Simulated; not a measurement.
# Pb: one input, then a changed one

Structure from Materials Project entry mp-22692 (possibly hypothetical), not relaxed further.

First run: DFT, r2SCAN, all-electron LAPW, scalar-relativistic.

Command: `dft run input.yaml --threads 1 --pin off --max-ram 2048MiB --backend cpu --events-out ev --progress --plain --runs-dir out` The run took 21 s on 1 thread of Arm Neoverse V2, with other jobs on the host.

```yaml
crystal:
  lattice:
    - [-1.9796595667, 1.9796595667, 1.9796595667]
    - [1.9796595667, -1.9796595667, 1.9796595667]
    - [1.9796595667, 1.9796595667, -1.9796595667]
  atoms:
    - { symbol: Pb, position: [0.0, 0.0, 0.0] }
kpoints:
  mp_grid: { grid: [13, 13, 13] }
  band_path:
    path:
      - [0.0, 0.0, 0.0]
      - [0.5, -0.5, 0.5]
      - [0.0, 0.0, 0.5]
      - [0.0, 0.0, 0.0]
      - [0.25, 0.25, 0.25]
      - [0.5, -0.5, 0.5]
      - [0.25, 0.25, 0.25]
      - [0.0, 0.0, 0.5]
    npoints: 5
scf:
  occupations: { method: fermi_dirac, width: 0.08 }
hamiltonian:
  xc: r2scan
  pseudopotentials: { kind: all_electron, lapw: { basis_error: 0.00025 } }
output:
  forces: true
  stress: true
  eigenvalues: true
```

Result: converged; pressure -0.05 GPa; no gap on the k mesh; 10 SCF iterations.

Spin–orbit coupling is left out, though it moves levels of the heavy atoms by tenths of an eV or more.

A second run of a changed input logged this at its end:

```
Error: YAML parse error: error: line 31 column 1: unknown variant `2.5`, expected one of low, medium, high
  --> <input>:31:1
   |
29 |   stress: true
30 |   eigenvalues: true
31 | accuracy: 2.5
   | ^ unknown variant `2.5`, expected one of low, medium, high
```

**Question.** What was wrong with the input?

**Answer.** A value of the wrong type, by this change (others could give a like log):
```diff
@@ -21,4 +21,5 @@
 scf:
   occupations: { method: fermi_dirac, width: 0.08 }
+  max_iter: 80
 hamiltonian:
   xc: r2scan
@@ -28,3 +29,4 @@
   stress: true
   eigenvalues: true
+accuracy: 2.5
```
